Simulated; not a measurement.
**PbF4: further runs on the relaxed cell**

One table from this session's results is given with a row withheld; the runs are named, their logs left out.

Computed with an electronic-structure code (DFT PBEsol, scalar-relativistic, plane waves, PAW, unless a step's input says otherwise).

1 further run of the same task is left out (set aside as unsound or not needed).

### Starting point

Symmetry: I4/mmm, No. 139, tetragonal system. The conventional cell has a = 4.317 Å, b = 4.317 Å, c = 8.320 Å, α = 90.00°, β = 90.00°, γ = 90.00°. Around Pb (site symmetry 4/mmm) lie 6 F at 1.97 to 2.16 Å. Around F (site symmetry 4mm) lie 1 Pb at 1.97 Å. F (site symmetry mmm) has 2 Pb at 2.16 Å as nearest neighbours.

Structure file:

```cif
data_structure
_symmetry_space_group_name_H-M 'I4/mmm'
_symmetry_Int_Tables_number 139
_cell_length_a 4.3166
_cell_length_b 4.3166
_cell_length_c 8.3197
_cell_angle_alpha 90.000
_cell_angle_beta 90.000
_cell_angle_gamma 90.000
_cell_volume 155.02
loop_
_atom_site_label
_atom_site_type_symbol
_atom_site_symmetry_multiplicity
_atom_site_Wyckoff_symbol
_atom_site_fract_x
_atom_site_fract_y
_atom_site_fract_z
_atom_site_occupancy
Pb1 Pb 2 a 0.00000 0.00000 0.00000 1
F1 F 4 e 0.00000 0.00000 0.23711 1
F2 F 4 c 0.00000 0.50000 0.00000 1
```

This cell was relaxed beforehand with the same method: volume 15.50 Å³/atom, gap on the mesh 2.10 eV.

The first run:

Contents of input.yaml:

```yaml
crystal:
  lattice:
    - [-2.158290645, 2.158290645, 4.1598728279]
    - [2.158290645, -2.158290645, 4.1598728279]
    - [2.158290645, 2.158290645, -4.1598728279]
  atoms:
    - { symbol: Pb, position: [0.0, 0.0, 0.0] }
    - { symbol: F, position: [0.2371098852, 0.2371098852, 0.0] }
    - { symbol: F, position: [0.7628901148, 0.7628901148, 0.0] }
    - { symbol: F, position: [0.5, 0.0, 0.5] }
    - { symbol: F, position: [0.0, 0.5, 0.5] }
basis:
  ecutwfc: 420
kpoints:
  mp_grid: { grid: [10, 10, 10] }
  band_path:
    path:
      - [[0.0, 0.0, 0.0], [0.0, 0.0, 0.5], [0.25, 0.25, 0.25], [0.0, 0.5, 0.0], [0.0, 0.0, 0.0], [0.5, 0.5, -0.5], [0.31729763, 0.68270237, -0.31729763]]
      - [[-0.31729763, 0.31729763, 0.31729763], [0.0, 0.0, 0.0]]
      - [[0.0, 0.0, 0.5], [-0.13459526, 0.13459526, 0.5]]
      - [[0.5, 0.5, -0.13459526], [0.5, 0.5, -0.5]]
    npoints: 14
hamiltonian:
  xc: pbesol
scf:
  occupations: { method: gaussian, width: 0.02 }
  n_extra_bands: 12
output:
  forces: true
  stress: true
  eigenvalues: true
  populations: true
  dos: { projected: true, de: 0.02, nscf_kmesh: { grid: [15, 15, 15] } }
  bader: true
  write_density: true
  write_potential: true
  elf: true
  volumetric_format: npy
```

The run is started by

```
> dft run input.yaml --threads 1 --pin off --max-ram 2560MiB --backend cpu --events-out ev --progress --plain --runs-dir out
```

Steps of the session up to this table: Static run: bands, density of states and charges; Band edges anywhere in the zone; Levels beside the edges; Point at V/V0 = 0.97; Point at V/V0 = 1.03; Volume × 0.94; Point at V/V0 = 1.06.

One table of the session follows, with a row left open; its other results are not shown here.

It belongs to the step «Energy against volume». 

| volume (Å³/atom) | energy above the lowest point (meV/atom) | pressure (GPa) | gap on the mesh (eV) |
| --- | --- | --- | --- |
| 14.572 | 3.2 | 1.25 | 2.06 |
| 15.037 | 0.7 | 0.53 | 2.08 |
| 15.502 | 0.0 | 0.01 | 2.10 |
| 15.967 | ? | ? | ? |
| 16.432 | 1.6 | -0.48 | 2.15 |

Estimate the missing values for volume (Å³/atom) = 15.967.

Worked estimate for «energy above the lowest point (meV/atom)». A straight line through the neighbours (15.502, 0.0) and (16.432, 1.6) gives 0.0 + (1.6 − 0.0) × (15.967 − 15.502) / (16.432 − 15.502) = 0.8; a parabola fitted to 3 rows on both sides gives 0.3.

**Answer.** energy above the lowest point (meV/atom): 0.4; pressure (GPa): -0.33; gap on the mesh (eV): 2.12. In «energy above the lowest point (meV/atom)» the line misses by +0.4 and the parabola by -0.1.

Cost: 7 of the runs behind this (inputs of 5 atoms) took 13 s to 1.7 min of wall time each (median 94 s), on one thread of Arm Neoverse V1. Among them: PBEsol single point, 94 s; PBEsol fixed-volume relaxation (4 runs), 90 s to 1.7 min each. Each time covers all that its run computed. The hosts were shared, so the times are rough. The program was a development build.
